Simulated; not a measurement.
# RuAs2 (As2Ru-type): zero-pressure volume and bulk modulus with revPBE

An exercise on one series of results from a longer session: the logs are not shown, and one member is left open.

Program: an electronic-structure code. Level of theory: DFT revPBE, scalar-relativistic, plane waves, PAW. These are calculated values, not measurements.

2 further runs of the same task are left out: 1 that didn't finish, 1 set aside as unsound or not needed. Runs told in other sessions of the task aren't counted.

## Starting point

The structure is orthorhombic, space group Pnnm (No. 58). The conventional cell has a = 5.437 Å, b = 6.180 Å, c = 2.965 Å, α = 90.00°, β = 90.00°, γ = 90.00°. As (site symmetry m) has 3 Ru at 2.44 to 2.47 Å and 1 As at 2.49 Å in its first shell of neighbours. Ru (site symmetry 2/m) has 6 As at 2.44 to 2.47 Å in its first shell of neighbours.

Coordinates:

```cif
data_structure
_symmetry_space_group_name_H-M 'Pnnm'
_symmetry_Int_Tables_number 58
_cell_length_a 5.4365
_cell_length_b 6.1803
_cell_length_c 2.9653
_cell_angle_alpha 90.000
_cell_angle_beta 90.000
_cell_angle_gamma 90.000
_cell_volume 99.63
loop_
_atom_site_label
_atom_site_type_symbol
_atom_site_symmetry_multiplicity
_atom_site_Wyckoff_symbol
_atom_site_fract_x
_atom_site_fract_y
_atom_site_fract_z
_atom_site_occupancy
As1 As 4 g 0.16977 0.36520 0.00000 1
Ru1 Ru 2 a 0.00000 0.00000 0.00000 1
```

An earlier run on this cell at PBE gave 5.27 GPa at 16.605 Å³/atom (4×4×8 mesh), mesh gap 0.50 eV. The cell is compressed at this level.

The first run:

Input file input.yaml:

```yaml
crystal:
  lattice:
    - [5.4365253299, 0.0, 0.0]
    - [0.0, 6.1803454949, 0.0]
    - [0.0, 0.0, 2.9652551124]
  atoms:
    - { symbol: As, position: [0.1697697665, 0.3651977767, 0.0] }
    - { symbol: As, position: [0.8302302335, 0.6348022233, 0.0] }
    - { symbol: As, position: [0.6697697665, 0.1348022233, 0.5] }
    - { symbol: As, position: [0.3302302335, 0.8651977767, 0.5] }
    - { symbol: Ru, position: [0.0, 0.0, 0.0] }
    - { symbol: Ru, position: [0.5, 0.5, 0.5] }
basis:
  ecutwfc: 420
  ecutrho_ratio: 4
kpoints:
  mp_grid: { grid: [4, 4, 8] }
hamiltonian:
  xc: revpbe
scf:
  occupations: { method: gaussian, width: 0.05 }
output:
  forces: true
  stress: true
  eigenvalues: true
relax:
  f_tol: 0.02
  max_steps: 40
  cell: { stress_tol: 0.2, fix: [volume] }
```

Launch:

```
$ dft run input.yaml --threads 4 --pin off --max-ram 8192MiB --backend cpu --events-out ev --progress --plain --runs-dir out
```

Steps of the session up to this table: At the given cell; Stepping to 17.395 Å³/atom; Stepping to 17.371 Å³/atom; Volume × 0.98 of the new zero; Volume × 1.02 of the new zero; Volume × 0.96 of the new zero; Volume × 1.04 of the new zero.

One of the session's tables, all rows but one given; the rest of the session is left out.

It belongs to the step «Energy and pressure against volume». 

| volume (Å³/atom) | energy (meV/atom) | pressure (GPa) |
| --- | --- | --- |
| 16.676 | 13.36 | 6.40 |
| 17.023 | 3.22 | 3.02 |
| 17.371 | 0.00 | 0.00 |
| 17.718 | ? | ? |
| 18.066 | 11.35 | -5.05 |

**Question.** Estimate the row for volume (Å³/atom) = 17.718.

Worked estimate for «energy (meV/atom)». A straight line through the neighbours (17.371, 0.00) and (18.066, 11.35) gives 0.00 + (11.35 − 0.00) × (17.718 − 17.371) / (18.066 − 17.371) = 5.67; a parabola fitted to 3 rows on both sides gives 2.70.

The run gave: energy (meV/atom): 2.93; pressure (GPa): -2.67. In «energy (meV/atom)» the line misses by +2.74 and the parabola by -0.23.

Wall-clock times with 6 atoms in the input, where recorded: revPBE fixed-volume relaxation (7 runs), 13 to 17 s each; PBE fixed-volume relaxation, 19 s. They ran on 4 threads of Arm Neoverse V1. The times give a sense of scale, and aren't a controlled comparison. The hosts were shared, so the times are rough. The program was a development build.
